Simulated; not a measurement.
# AgI (Fm-3m): a series of runs

Runs on AgI. Level: LDA. Tasks: single point, equation of state.

Everything below comes from runs of the program. Logs are shortened: lines on timing, memory, paths and dates and some standing lists are left out, and cuts for length are marked.

### 1 Starting point

Symmetry: Fm-3m, No. 225, cubic system. Conventional cell: a = 6.169 Å, b = 6.169 Å, c = 6.169 Å, α = 90.00°, β = 90.00°, γ = 90.00°. I (site symmetry m-3m) is surrounded by 6 Ag at 3.08 Å. Around Ag (site symmetry m-3m) lie 6 I at 3.08 Å.

Measurements of this composition are mostly on another form, of space group No. 229.

### 2 Single point, LDA, 27.59 Å³/atom (volume scaled by 0.94)

Input file input.yaml:

```yaml
crystal:
  lattice:
    - [0.0, 3.0215333523, 3.0215333523]
    - [3.0215333523, 0.0, 3.0215333523]
    - [3.0215333523, 3.0215333523, 0.0]
  atoms:
    - { symbol: I, position: [0.5, 0.5, 0.5] }
    - { symbol: Ag, position: [0.0, 0.0, 0.0] }
kpoints:
  mp_grid: { grid: [8, 8, 8] }
scf:
  occupations: { method: fermi_dirac, width: 0.05 }
hamiltonian:
  xc: lda
  pseudopotentials: { kind: all_electron, lapw: { basis_error: 0.001 } }
output:
  forces: true
  stress: true
  eigenvalues: true
```

Potentials or basis: all-electron LAPW, scalar-relativistic.

The run is started by

```bash
$ dft run input.yaml --threads 1 --pin off --max-ram 3072MiB --backend cpu --events-out ev --progress --plain --runs-dir out
```

Standard output:

```text
Warning: RAYON_NUM_THREADS=1 ignored (pool sized by the plan → 1); use --threads N
LAPW: plane waves up to 7.374 Å⁻¹, error target 1.0e-3 eV per atom; small_component_spin mean_spin; Ag in spheres of 1.540 Å, 19 of its electrons in bands, Dirac shells []; I in spheres of 1.482 Å, 25 of its electrons in bands, Dirac shells [] (how accurate: hamiltonian.pseudopotentials.lapw.basis_error, Limitations)
Engine: dft, x86_64-unknown-linux-gnu
Pseudopotentials: kind: all_electron
Pseudopotential: I, LAPW, valence charge 25, lapw/all_electron/scalar/gaussian/I, Koelling and Harmon's equation, gaussian nucleus
Pseudopotential: Ag, LAPW, valence charge 19, lapw/all_electron/scalar/gaussian/Ag, Koelling and Harmon's equation, gaussian nucleus
Functional definition: SPW92
  exchange = slater_x
  correlation = pw_c
Crystal: 2 atoms, lattice volume = 55.171 Å³
Basis set: ecut = 207.19284540673135 eV, 339 PW (Γ), exchange–correlation at level 2
Bands: 27, of which v1, the nominal top of the filled ones, is band 22 counted from 1 (21 counted from 0)
Symmetry: 48 space group operations
Space group: Fm-3m (ITA 225), of the structure as read, at distance tolerance 3.8e-5 Å
k-points: 29 of 512
Non-local potential: I, projectors of the file, none
Non-local potential: Ag, projectors of the file, none
Initial density: superposition of atomic densities (chi_scale 0.1, normalization cell, long waves kept (reshape's long-wave potential 0.00 eV rms))
Initial wavefunctions: plane waves of lowest kinetic energy (no species holds an atomic orbital)
Functional: x = slater, c = lda
iter 1 solved again at ethr=2.20e-4 eV; its pass at ethr=1.00e-1 eV (dr2=9.66e-2 eV) is discarded
SCF iter   1: F=—  HF=-338009.334858 eV  |F-HF|=—  |Δ(HF+E_count)|=         —  Δρ=9.83e-3  dr2=9.74e-2  ethr=2.20e-4  ⟨swp⟩=3.0  Hψ=5231  notcnv=0
preconditioner: auto → none  [insulator: Δε(μ)=0.330 eV  Ē_g=10.151 eV  σ=0.050 eV  W_gap=0.90  n_scr=14 (ndim 8)  ℏωp=21.2 eV  f_vac=0.059  D(μ)=0.04/eV (n_scr^D=0)  ε∞_Penn≈5.4]
iter 2 solved again at ethr=1.36e-5 eV; its pass at ethr=2.20e-4 eV (dr2=5.96e-3 eV) is discarded
SCF iter   2: F=—  HF=-338009.267721 eV  |F-HF|=—  |Δ(HF+E_count)|=   6.71e-2  Δρ=2.99e-3  dr2=5.97e-3  ethr=1.36e-5  ⟨swp⟩=2.0  Hψ=4108  notcnv=0
SCF iter   3: F=—  HF=-338009.232711 eV  |F-HF|=—  |Δ(HF+E_count)|=   3.50e-2  Δρ=2.12e-3  dr2=2.20e-3  ethr=1.36e-5  ⟨swp⟩=3.0  Hψ=2479  notcnv=0
SCF iter   4: F=—  HF=-338009.231581 eV  |F-HF|=—  |Δ(HF+E_count)|=   1.13e-3  Δρ=4.51e-4  dr2=8.07e-5  ethr=5.00e-6  ⟨swp⟩=2.0  Hψ=2263  notcnv=0
SCF iter   5: F=—  HF=-338009.231578 eV  |F-HF|=—  |Δ(HF+E_count)|=   3.23e-6  Δρ=4.52e-5  dr2=1.10e-6  ethr=1.83e-7  ⟨swp⟩=2.0  Hψ=2263  notcnv=0
SCF iter   6: F=—  HF=-338009.231578 eV  |F-HF|=—  |Δ(HF+E_count)|=   2.41e-7  Δρ=5.78e-6  dr2=2.89e-8  ethr=2.51e-9  ⟨swp⟩=2.0  Hψ=2263  notcnv=0
SCF iter   7: F=-338009.231578 eV  HF=-338009.231578 eV  |F-HF|=1.86e-9  |Δ(HF+E_count)|=   5.06e-8  Δρ=9.26e-7  dr2=3.05e-10  ethr=6.58e-11  ⟨swp⟩=2.1  Hψ=2265  notcnv=0
SCF 1 converged in 7 iterations: F = -338009.231578 eV  dr2 = 3.05e-10
SCF converged after 7 iterations
Free energy (F): -338009.231578 eV
Harris-Foulkes:  -338009.231578 eV  (|F-HF|=1.86e-9)
Internal energy: -338009.231200 eV  (E = F + TS)
E sigma→0 (E₀):  -338009.231389 eV
Entropy (-TS):   -0.000378 eV (-0.189 meV/atom)
Fermi energy:    11.425548 eV
--- Per-component energies (eV) ---
  E_band       = -1615.068894
  E_kinetic    = 355788.982885
  E_xc         = -8714.129118
  E_electrostatic = -685084.084967  (all electrons and nuclei)
  E_smearing   = -0.000378  (= −TS)
  E_closure    = 0.000000  (closes the sum)
  E_atoms      = -338003.237670  (free atoms, spherical and without spin; not in F)
  Σ components = -338009.231578   (vs F -338009.231578, Δ=0.00e0)
  Basis errors (estimates in eV, not in F): energy 3.1e-4 per atom: plane waves 3.1e-4 (1.7e-4 summed), levels above the bands 1.7e-76, relativity 2.7e-9, radial functions 7.4e-6, core shells 7.7e-8; eigenvalues (radial functions only) 2.2e-6; not estimated: angular momenta, meshes, grids; target (lapw.basis_error) 1.0e-3; muffin-tin radii Ag 1.540 Å, I 1.482 Å
--- Forces (eV/Å), atoms counted from 1 ---
  atom   1  I     -0.00000000     0.00000000     0.00000000
  atom   2  Ag     0.00000000    -0.00000000     0.00000000
  max |Σ_I F_I| component: 3.22e-30 eV/Å
--- Stress (GPa, compression-positive) ---
       -3.310298       0.000000      -0.000000
        0.000000      -3.310298      -0.000000
       -0.000000      -0.000000      -3.310298
  P = ⅓ Tr σ = -3.3103 GPa (-33.103 kbar)
--- Band table (eV; the first three rows and the last of 29) ---
  k-point 0: bands = ["-163.3491", "-110.5410", "-110.5410", "-110.5410", "-79.3461", "-42.9339", "-42.9339", "-42.9339", "-33.6195", "-33.6195", "-33.6175", "-33.6175", "-33.6175", "-2.0676", "7.7771", "7.7771", "7.8238", "7.8238", "7.8238", "9.7542", "9.7542", "9.7542", "11.9793", "19.3613", "19.3613", "19.3613", "20.1499"]
  k-point 1: bands = ["-163.3491", "-110.5410", "-110.5410", "-110.5410", "-79.3461", "-42.9341", "-42.9340", "-42.9340", "-33.6195", "-33.6195", "-33.6174", "-33.6174", "-33.6174", "-1.9839", "7.5831", "7.5831", "7.6946", "7.8531", "7.8531", "8.9992", "10.0140", "10.0140", "12.9161", "18.1470", "18.9342", "18.9342", "20.0746"]
  k-point 2: bands = ["-163.3491", "-110.5410", "-110.5410", "-110.5410", "-79.3461", "-42.9343", "-42.9340", "-42.9340", "-33.6194", "-33.6194", "-33.6174", "-33.6173", "-33.6173", "-1.7671", "6.9929", "7.2228", "7.2228", "7.9361", "7.9361", "8.4419", "10.5380", "10.5380", "14.1176", "17.1444", "17.6922", "17.6922", "20.0114"]
  k-point 28: bands = ["-163.3491", "-110.5410", "-110.5410", "-110.5410", "-79.3461", "-42.9345", "-42.9345", "-42.9343", "-33.6196", "-33.6192", "-33.6172", "-33.6172", "-33.6167", "-1.3135", "6.8385", "7.1484", "7.1484", "8.1517", "8.2441", "8.4629", "8.4629", "9.0533", "14.2137", "16.9872", "18.1078", "18.1078", "22.4602"]
```

Wall time 5.8 s (1 thread of Intel Xeon 6975P-C (Granite Rapids), shared host); peak memory 0.34 GiB.

What came out:

```
Free energy            : -338009.2316 eV
Pressure               : -3.3 GPa
Band gap on the k mesh : 0.36 eV, indirect (least direct gap 2.23 eV)
```

Caveat: spin-orbit coupling is left out, which moves the levels of the heavy elements.

### 3 Single point, LDA, 28.17 Å³/atom (volume scaled by 0.96)

Changes to input.yaml since step 2:

```diff
@@ -2,5 +2,5 @@
   lattice:
-    - [0.0, 3.0215333523, 3.0215333523]
-    - [3.0215333523, 0.0, 3.0215333523]
-    - [3.0215333523, 3.0215333523, 0.0]
+    - [0.0, 3.0428124573, 3.0428124573]
+    - [3.0428124573, 0.0, 3.0428124573]
+    - [3.0428124573, 3.0428124573, 0.0]
   atoms:
```

Potentials or basis: all-electron LAPW, scalar-relativistic.

The run is started by

```bash
$ dft run input.yaml --threads 1 --pin off --max-ram 3072MiB --backend cpu --events-out ev --progress --plain --runs-dir out
```

It took 6.6 s on 1 thread of Intel Xeon 6975P-C (Granite Rapids), shared host; peak memory 0.32 GiB.

It converged, with:

```yaml
Free_energy: -338009.2046 eV
Pressure: -4.0 GPa
Band_gap_on_the_k_mesh: 0.41 eV, indirect (least direct gap 2.14 eV)
```

Caveat: spin-orbit coupling is left out, which moves the levels of the heavy elements.

### 4 Single point, LDA, 28.76 Å³/atom (volume scaled by 0.98)

Changes to input.yaml since step 3:

```diff
@@ -2,5 +2,5 @@
   lattice:
-    - [0.0, 3.0428124573, 3.0428124573]
-    - [3.0428124573, 0.0, 3.0428124573]
-    - [3.0428124573, 3.0428124573, 0.0]
+    - [0.0, 3.063798034, 3.063798034]
+    - [3.063798034, 0.0, 3.063798034]
+    - [3.063798034, 3.063798034, 0.0]
   atoms:
```

The run is started by

```bash
$ dft run input.yaml --threads 1 --pin off --max-ram 3072MiB --backend cpu --events-out ev --progress --plain --runs-dir out
```

Run time: 5 s. Hardware: 1 thread of Intel Xeon 6975P-C (Granite Rapids), shared host; peak memory 0.32 GiB.

The run converged. Its results:

- Free energy: -338009.1726 eV
- Pressure: -4.7 GPa
- Band gap on the k mesh: 0.47 eV, indirect (least direct gap 2.06 eV)

Caveat: spin-orbit coupling is left out, which moves the levels of the heavy elements.

### 5 Single point, LDA, 29.35 Å³/atom

Changes to input.yaml since step 4:

```diff
@@ -2,5 +2,5 @@
   lattice:
-    - [0.0, 3.063798034, 3.063798034]
-    - [3.063798034, 0.0, 3.063798034]
-    - [3.063798034, 3.063798034, 0.0]
+    - [0.0, 3.0845, 3.0845]
+    - [3.0845, 0.0, 3.0845]
+    - [3.0845, 3.0845, 0.0]
   atoms:
```

The run is started by

```bash
$ dft run input.yaml --threads 1 --pin off --max-ram 3072MiB --backend cpu --events-out ev --progress --plain --runs-dir out
```

It took 6 s on 1 thread of Intel Xeon 6975P-C (Granite Rapids), shared host; peak memory 0.32 GiB.

The run converged. Its results:

* Free energy: -338009.1363 eV
* Pressure: -5.2 GPa
* Band gap on the k mesh: 0.52 eV, indirect (least direct gap 1.99 eV)

Caveat: spin-orbit coupling is left out, which moves the levels of the heavy elements.

### 6 Single point, LDA, 29.93 Å³/atom (volume scaled by 1.02)

Changes to input.yaml since step 5:

```diff
@@ -2,5 +2,5 @@
   lattice:
-    - [0.0, 3.0845, 3.0845]
-    - [3.0845, 0.0, 3.0845]
-    - [3.0845, 3.0845, 0.0]
+    - [0.0, 3.1049277476, 3.1049277476]
+    - [3.1049277476, 0.0, 3.1049277476]
+    - [3.1049277476, 3.1049277476, 0.0]
   atoms:
```

Potentials or basis: all-electron LAPW, scalar-relativistic.

The run is started by

```bash
$ dft run input.yaml --threads 1 --pin off --max-ram 3072MiB --backend cpu --events-out ev --progress --plain --runs-dir out
```

Run time: 5.2 s. Hardware: 1 thread of Intel Xeon 6975P-C (Granite Rapids), shared host; peak memory 0.32 GiB.

It converged, with:

| Quantity | Value |
| --- | --- |
| Free energy | -338009.0963 eV |
| Pressure | -5.7 GPa |
| Band gap on the k mesh | 0.57 eV, indirect (least direct gap 1.92 eV) |

Caveat: spin-orbit coupling is left out, which moves the levels of the heavy elements.

### 7 Single point, LDA, 30.52 Å³/atom (volume scaled by 1.04)

Changes to input.yaml since step 6:

```diff
@@ -2,5 +2,5 @@
   lattice:
-    - [0.0, 3.1049277476, 3.1049277476]
-    - [3.1049277476, 0.0, 3.1049277476]
-    - [3.1049277476, 3.1049277476, 0.0]
+    - [0.0, 3.1250901811, 3.1250901811]
+    - [3.1250901811, 0.0, 3.1250901811]
+    - [3.1250901811, 3.1250901811, 0.0]
   atoms:
```

The run is started by

```bash
$ dft run input.yaml --threads 1 --pin off --max-ram 3072MiB --backend cpu --events-out ev --progress --plain --runs-dir out
```

Run time: 5.1 s. Hardware: 1 thread of Intel Xeon 6975P-C (Granite Rapids), shared host; peak memory 0.32 GiB.

It converged, with:

```
Free energy            : -338009.0533 eV
Pressure               : -6.1 GPa
Band gap on the k mesh : 0.61 eV, indirect (least direct gap 1.86 eV)
```

Caveat: spin-orbit coupling is left out, which moves the levels of the heavy elements.

### 8 Single point, LDA, 31.11 Å³/atom (volume scaled by 1.06)

Changes to input.yaml since step 7:

```diff
@@ -2,5 +2,5 @@
   lattice:
-    - [0.0, 3.1250901811, 3.1250901811]
-    - [3.1250901811, 0.0, 3.1250901811]
-    - [3.1250901811, 3.1250901811, 0.0]
+    - [0.0, 3.1449957508, 3.1449957508]
+    - [3.1449957508, 0.0, 3.1449957508]
+    - [3.1449957508, 3.1449957508, 0.0]
   atoms:
```

The run is started by

```bash
$ dft run input.yaml --threads 1 --pin off --max-ram 3072MiB --backend cpu --events-out ev --progress --plain --runs-dir out
```

Wall time 5.3 s (1 thread of Intel Xeon 6975P-C (Granite Rapids), shared host); peak memory 0.32 GiB.

Results (log left out):

```yaml
Free_energy: -338009.0076 eV
Pressure: -6.4 GPa
Band_gap_on_the_k_mesh: 0.66 eV, indirect (least direct gap 1.80 eV)
```

Caveat: spin-orbit coupling is left out, which moves the levels of the heavy elements.

### 9 Equation of state, LDA

Potentials or basis: all-electron LAPW, scalar-relativistic.

No new run: the results of the series are fitted here.

What came out:

- Equilibrium volume: 25.68 Å³/atom (rough: see the caveat)
- Bulk modulus: 56 GPa (rough)

Energy against volume, from the lowest point:
```
volume (Å³/atom)  energy (meV/atom)
          27.586               0.00
          28.173              13.49
          28.759              29.50
          29.346              47.64
          29.933              67.62
          30.520              89.14
          31.107             112.00
```

Caveat: the minimum lies near or beyond the end of the volumes run. The run has no spin-orbit coupling, so splittings on I are missing.
